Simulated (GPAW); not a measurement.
# TiSi (Amm2) in GPAW: convergence with convergence criteria

Aim: find how far convergence criteria must go before the results for TiSi settle, at r2SCAN. This setting moves, with any that are tied to it; all else stays.

All numbers are computed with GPAW 26.7.0; they aren't measurements. Logs are shortened: lines on timing, memory, paths and dates and some standing lists are left out, and cuts for length are marked. The log counts tension as positive stress, the text compression.

### Step 1. Starting point

Symmetry: Amm2, No. 38, orthorhombic system. Conventional cell: a = 3.799 Å, b = 3.613 Å, c = 4.279 Å, α = 90.00°, β = 90.00°, γ = 90.00°. Ti (site symmetry mm2) is surrounded by 8 Si at 2.62 to 2.90 Å and 4 Ti at 2.80 Å. Si (site symmetry mm2) has 8 Ti at 2.62 to 2.90 Å and 4 Si at 2.80 Å as nearest neighbours.

The cell comes from a database or a generator and needn't be the stable form of this composition.

### Step 2. With convergence criteria density=0.001 energy=0.01 eigenstates=0.0001

File run.py:

```python
from ase.dft.bandgap import bandgap
from ase.io import read, write
from ase.units import GPa
from gpaw import GPAW, PW

atoms = read('POSCAR')

calc = GPAW(mode=PW(600),
            xc='MGGA_X_R2SCAN+MGGA_C_R2SCAN',
            kpts={'size': (5, 7, 7), 'gamma': True},
            occupations={'name': 'fermi-dirac', 'width': 0.05},
            nbands=18,
            convergence={'density': 0.001, 'energy': 0.01, 'eigenstates': 0.0001},
            maxiter=100,
            txt='gpaw.txt')
atoms.calc = calc
energy = atoms.get_potential_energy()
forces = atoms.get_forces()
stress = atoms.get_stress()
calc.write('gs.gpw')
write('result.traj', atoms)
print(f'Energy: {energy:.6f} eV')
print('Forces (eV/A):')
print(forces.round(4))
print('Stress (GPa):', (stress / GPa).round(3))
print('Fermi level:', round(calc.get_fermi_level(), 4), 'eV')
print(f'Gap: {bandgap(calc)[0]:.4f} eV, direct: {bandgap(calc, direct=True)[0]:.4f} eV')
```

File POSCAR:

```
TiSi
1.0
    3.7989490000      0.0000000000      0.0000000000
    0.0000000000      1.8066970000      2.1394810000
    0.0000000000     -1.8066970000      2.1394810000
Ti Si
1 1
Direct
    0.0000000000      0.0448360000      0.0448360000
    0.5000000000      0.5566640000      0.5566640000
```

Potentials or basis: GPAW PAW data sets (gpaw-data 1.2.1), pw.

Launch:

```
OMP_NUM_THREADS=1 python run.py
```

It took 36 s on 1 thread of Arm Neoverse V1, shared host; peak memory 0.24 GiB.

What came out:

```
Free energy            : -21.0898 eV
Pressure               : -1.9 GPa
Largest force          : 0.052 eV/Å
Band gap on the k mesh : none (metal or under the smearing width)
```

### Step 3. With convergence criteria default

run.py, as its differences from that of step 2:

```diff
@@ -12,3 +12,2 @@
             nbands=18,
-            convergence={'density': 0.001, 'energy': 0.01, 'eigenstates': 0.0001},
             maxiter=100,
```

POSCAR is that of step 2.

Potentials or basis: GPAW PAW data sets (gpaw-data 1.2.1), pw.

Launch:

```
OMP_NUM_THREADS=1 python run.py
```

Wall time 48 s (1 thread of Arm Neoverse V1, shared host); peak memory 0.24 GiB.

It converged, with:

| Item | Value |
| --- | --- |
| Free energy | -21.0898 eV |
| Pressure | -1.9 GPa |
| Largest force | 0.052 eV/Å |
| Band gap on the k mesh | none (metal or under the smearing width) |

### Step 4. With convergence criteria density=1e-05 energy=1e-05

run.py, as its differences from that of step 3:

```diff
@@ -12,2 +12,3 @@
             nbands=18,
+            convergence={'density': 1e-05, 'energy': 1e-05},
             maxiter=100,
```

POSCAR is that of step 3.

Launch:

```
OMP_NUM_THREADS=1 python run.py
```

Run time: 50 s. Hardware: 1 thread of Arm Neoverse V1, shared host; peak memory 0.24 GiB.

It converged, with:

```yaml
Free_energy: -21.0898 eV
Pressure: -1.9 GPa
Largest_force: 0.052 eV/Å
Band_gap_on_the_k_mesh: none (metal or under the smearing width)
```

### Step 5. With convergence criteria density=1e-05 forces=0.0001

run.py, as its differences from that of step 4:

```diff
@@ -12,3 +12,3 @@
             nbands=18,
-            convergence={'density': 1e-05, 'energy': 1e-05},
+            convergence={'density': 1e-05, 'forces': 0.0001},
             maxiter=100,
```

POSCAR is that of step 4.

Launch:

```
OMP_NUM_THREADS=1 python run.py
```

It took 52 s on 1 thread of Arm Neoverse V1, shared host; peak memory 0.24 GiB.

Results (log left out):

```
Free energy            : -21.0898 eV
Pressure               : -1.9 GPa
Largest force          : 0.052 eV/Å
Band gap on the k mesh : none (metal or under the smearing width)
```

### Step 6. With convergence criteria density=1e-06 energy=1e-06 eigenstates=1e-10

run.py, as its differences from that of step 5:

```diff
@@ -12,3 +12,3 @@
             nbands=18,
-            convergence={'density': 1e-05, 'forces': 0.0001},
+            convergence={'density': 1e-06, 'energy': 1e-06, 'eigenstates': 1e-10},
             maxiter=100,
```

POSCAR is that of step 5.

Potentials or basis: GPAW PAW data sets (gpaw-data 1.2.1), pw.

Launch:

```
OMP_NUM_THREADS=1 python run.py
```

gpaw.txt:

```text
__  _  _
 | _ |_)|_||  |
 |__||  | ||/\| - 26.7.0

Input parameters:
  mode=PW(ecut=600.0),
  convergence={'density': 1e-06, 'energy': 1e-06, 'eigenstates': 1e-10},
  kpts=MonkhorstPack(size=(5, 7, 7), gamma=True),
  maxiter=100,
  nbands=18,
  occupations=Occupations(name='fermi-dirac', width=0.05),
  xc=XC(name='MGGA_X_R2SCAN+MGGA_C_R2SCAN')

Diagonalizing LCAO Hamiltonian
Converting LCAO to pw mode

           Si

       Ti

Atoms  # Å, Bohr magnetons
|   | symbol |        x |         y |        z |    initial magnetic moments |
|---|--------|----------|-----------|----------|-----------------------------|
| 0 |     Ti | 0.000000 | -0.000000 | 0.191852 | ( 0.0000,  0.0000,  0.0000) |
| 1 |     Si | 1.899474 |  0.000000 | 2.381944 | ( 0.0000,  0.0000,  0.0000) |

Unit cell  # Å
| periodic |        x |         y |        z |  lengths |    angles |
|----------|----------|-----------|----------|----------|-----------|
|      yes | 3.798949 |  0.000000 | 0.000000 | 3.798949 | 80.359223 |
|      yes | 0.000000 |  1.806697 | 2.139481 | 2.800274 | 90.000000 |
|      yes | 0.000000 | -1.806697 | 2.139481 | 2.800274 | 90.000000 |

Number of symmetries: 4
Symmetry operations  # r_c * U_cc + t_c -> r_c
|   | kind |            matrix            |
|---|------|------------------------------|
| 0 |  E   |  1, 0, 0,  0, 1, 0,  0, 0, 1 |
| 1 |  σ   |  1, 0, 0,  0, 0, 1,  0, 1, 0 |
| 2 |  σ   | -1, 0, 0,  0, 1, 0,  0, 0, 1 |
| 3 |  C2  | -1, 0, 0,  0, 0, 1,  0, 1, 0 |

BZ-sampling:
  Number of BZ points: 245
  Number of IBZ points: 48

  Monkhorst-Pack size: [5, 7, 7]
  Monkhorst-Pack shift: [0, 0, 0]

K-points  # in reciprocal-cell coordinates
|     |                                coordinates |     weight |
|-----|--------------------------------------------|------------|
|   0 | (  0.00000000,   0.00000000,   0.00000000) | 0.00408163 |
|   1 | (  0.00000000,   0.14285714,  -0.14285714) | 0.00816327 |
|   2 | (  0.00000000,   0.14285714,   0.00000000) | 0.01632653 |
|   3 | (  0.00000000,   0.14285714,   0.14285714) | 0.00816327 |
[... 89 lines left out ...]
density mixing:
  MSR1-Mixer
  Pratt-step length: 0.05
  Maximum mixing coefficient: 0.75
  Old densities: 10
  SVD Regularization: 0.005
  Good broyden scale: 1.0
  Trust region scale: 1.0
  Backstep threshold: 4.0
  History deletion threshold: 6.0
  Fourier metric: weight=20.0, sigma=0.015

occupation numbers:
  Fermi-Dirac:
    width: 0.0500  # eV

poisson solver:
  ecut: 4800.0  # eV

xc functional:
  name: MGGA_X_R2SCAN+MGGA_C_R2SCAN with 2 nearest neighbor stencil

convergence criteria:
- Maximum integral of absolute [dens]ity change: 1e-06 electrons / valence electron
- Maximum [total energy] change in last 3 cyles: 1e-06 eV / valence electron
- Maximum integral of absolute [eigenst]ate change: 1e-10 eV^2 / valence electron
maximum number of iterations: 100

SCF iterations
|iter     | |      energy | eigst |  dens |
|---------|-|-------------|-------|-------|
|iter:   1| |  -25.352768 | +0.27 |       |
|iter:   2| |  -21.124876 | -1.59 | -1.22 |
|iter:   3| |  -23.496829 | -0.64 | -1.23 |
|iter:   4| |  -21.059269 | -1.06 | -0.77 |
|iter:   5| |  -21.088671 | -2.05 | -1.49 |
|iter:   6| |  -21.088196 | -3.35 | -1.94 |
|iter:   7| |  -21.086450 | -3.58 | -2.08 |
|iter:   8| |  -21.086629 | -5.00 | -2.97 |
|iter:   9| |  -21.086652 | -5.53 | -3.33 |
|iter:  10| |  -21.086652 | -7.05 | -4.32 |
|iter:  11| |  -21.086653c| -8.09 | -4.72 |
|iter:  12| |  -21.086653c| -9.88 | -5.47 |
|iter:  13| |  -21.086653c|-10.22c| -6.09c|

Converged in 13 steps
Energy contributions relative to reference atoms: (reference = -31110.358532)

Energy contributions:
  Kinetic:           8.065223
  Coulomb:          -5.973516
  Zero:             -0.208746
  External:          0.000000
  Xc:              -22.966515
  Entropy:          -0.006197
  Spinorbit:         0.000000
  ----------------------------
  Free energy:     -21.089751
  Extrapolated:    -21.086653

dipole moment: (-12.070689, 0.000000, -10.965326)  # |e|*Ang

Fermi level: 9.892
Eigenvalues  # (at kpt = [0.000, 0.000, 0.000])
| band index |      eig [eV] | occ [0-2] |
|------------|---------------|-----------|
|          0 |       -49.215 |     2.000 |
|          1 |       -24.590 |     2.000 |
|          2 |       -24.150 |     2.000 |
|          3 |       -24.067 |     2.000 |
|          4 |        -2.562 |     2.000 |
|          5 |         7.347 |     2.000 |
[... 8 lines left out ...]
|         14 |        18.701 |     0.000 |
|         15 |        23.062 |     0.000 |
|        ... |               |           |
|         17 |        27.655 |     0.000 |

No gap
No difference between direct/indirect transitions

Forces  # eV/Ang
|       x |       y |        z |
|---------|---------|----------|
| 0.00000 | 0.00000 |  0.05240 |  # Ti   0
| 0.00000 | 0.00000 | -0.05229 |  # Si   1

Stress tensor  # eV/Ang^3
|        x |         y |        z |
|----------|-----------|----------|
| 0.005966 |  0.000000 | 0.000000 |
| 0.000000 | -0.002301 | 0.000000 |
| 0.000000 |  0.000000 | 0.031228 |

# Writing to gs.gpw (mode='')
```

stdout:

```text
Energy: -21.086653 eV
Forces (eV/A):
[[ 0.      0.      0.0524]
 [ 0.      0.     -0.0523]]
Stress (GPa): [ 0.956 -0.369  5.003  0.     0.     0.   ]
Fermi level: 9.8916 eV
Gap: 0.0000 eV, direct: 0.0000 eV
```

It took 55 s on 1 thread of Arm Neoverse V1, shared host; peak memory 0.24 GiB.

Results:

* Free energy: -21.0898 eV
* Pressure: -1.9 GPa
* Largest force: 0.052 eV/Å
* Band gap on the k mesh: none (metal or under the smearing width)

### Step 7. Result

```tsv
convergence criteria	energy less the tightest run, at zero smearing (meV/atom)	SCF cycles	CPU time (s)	peak memory (GiB)
density=0.001 energy=0.01 eigenstates=0.0001	0.00	9	36	0.24
default	0.00	11	48	0.24
density=1e-05 energy=1e-05	0.00	12	50	0.24
density=1e-05 forces=0.0001	0.00	13	52	0.24
density=1e-06 energy=1e-06 eigenstates=1e-10	0.00	13	55	0.24
```

Against the tightest run, the energy stays within 1 meV/atom from density=0.001 energy=0.01 eigenstates=0.0001 on. The tightest run that finished is the yardstick and may itself not be fully converged.

Caveats: the PAW data sets were made with another functional, which shifts forces and pressure a little.
